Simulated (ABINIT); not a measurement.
Set up this calculation in ABINIT 10.8.3 (patched build), as an ASE script.

| Item | Value |
| --- | --- |
| Task | relaxation of cell and atoms |
| Functional | PBE |
| Dispersion | D3 |
| Potentials or basis | JTH PAW PBE v2.0 |
| Cutoff | 517 eV |
| k mesh | 7 × 7 × 6 |
| Occupations | fermi-dirac, width 0.05 eV |
| Spin | no spin polarisation |
| Cutoff smearing ecutsm (Ha) | 0.5 |
| Optimiser | BFGS |
| Force threshold (eV/Å) | 0.02 |
| Dispersion computed by | simple-dftd3 1.7.0 |
| Fine-grid cutoff | 1034.03 eV |

TaRu:

```
Ta Ru
1.0
     3.05300    0.00000    0.00000
     0.00000    3.05300    0.00000
     0.00000    0.00000    3.38900
Ta Ru
1 1
Direct
  0.50000 0.50000 0.50000
  0.00000 0.00000 0.00000
```

These files were run (other wordings do the same):

run.py

```python
import json, os
import numpy as np
from ase.constraints import FixSymmetry
from ase.optimize import BFGS
from ase.filters import FrechetCellFilter
from ase.units import GPa
from ase.calculators.mixing import SumCalculator
from dftd3.ase import DFTD3
from ase.calculators.abinit import Abinit, AbinitProfile
from ase import Atoms

atoms = Atoms(['Ta', 'Ru'],
              cell=[[3.053, 0.0, 0.0], [0.0, 3.053, 0.0], [0.0, 0.0, 3.389]],
              scaled_positions=[[0.5, 0.5, 0.5], [0.0, 0.0, 0.0]],
              pbc=True)

profile = AbinitProfile(command='abinit', pp_paths=[os.path.abspath('pseudos')])
params = dict(
    pps='pawxml', xc='PBE',
    chksymtnons=0,
    tolsym=1e-05,
    ecut=517.0163,
    pawecutdg=1034.0327,
    pawxcdev=0,
    kptopt=1,
    ngkpt=[7, 7, 6],
    nshiftk=1,
    shiftk=[0.0, 0.0, 0.0],
    ixc=11,
    nband=19,
    occopt=3,
    tsmear=0.05,
    nstep=100,
    tolvrs=1e-09,
    prtwf=0,
    prtden=0,
    ecutsm=0.5,
)

atoms.calc = SumCalculator([Abinit(profile=profile, directory='run', **params), DFTD3(method='pbe', damping='d3zero')])
atoms.set_constraint(FixSymmetry(atoms, symprec=1e-4))
opt = BFGS(FrechetCellFilter(atoms), trajectory='opt.traj')
converged = opt.run(fmax=0.02, steps=30)
print('converged', converged)
print('cell (A)', np.round(atoms.cell[:], 5).tolist())
energy = atoms.get_potential_energy()
forces = atoms.get_forces()
stress = atoms.get_stress()
print(f'energy {energy:.6f} eV')
print('forces (eV/A)')
print(np.round(forces, 5))
print('stress (GPa, Voigt, tension positive)', np.round(stress / GPa, 4))
json.dump(dict(energy=energy, forces=forces.tolist(), stress=stress.tolist(), cell=atoms.cell.tolist(), frac=atoms.get_scaled_positions(wrap=False).tolist()), open('results.json', 'w'))
```

Potentials or basis: JTH PAW PBE v2.0.

Command:

```sh
$ python run.py
```

It gave:

```yaml
Relaxed_volume: 15.50 Å³/atom
Relaxed_cell: a = 3.042 Å, b = 3.042 Å, c = 3.352 Å, α = 90.00°, β = 90.00°, γ = 90.00°
Space_group_after_relaxing_to_0.05_Å: P4/mmm (No. 123)
Energy_gained_by_relaxing: 4.7 meV/atom
Ionic_steps: 5
Pressure_after_relaxing: 0.0 GPa
Band_gap_on_the_k_mesh: none (metal or under the smearing width)
Valence_electrons_inside_the_program's_atomic_spheres: Ta 10.60; Ru 13.81
Dispersion_energy_per_atom: -0.599 eV
```

Caveat: the log and the count of SCF iterations are those of the last ABINIT call alone; pairwise dispersion overbinds metals, which lowers pressure and volume.

It took 2.3 min on 1 thread of Arm Neoverse V1 (shared host), peak memory 0.11 GiB.
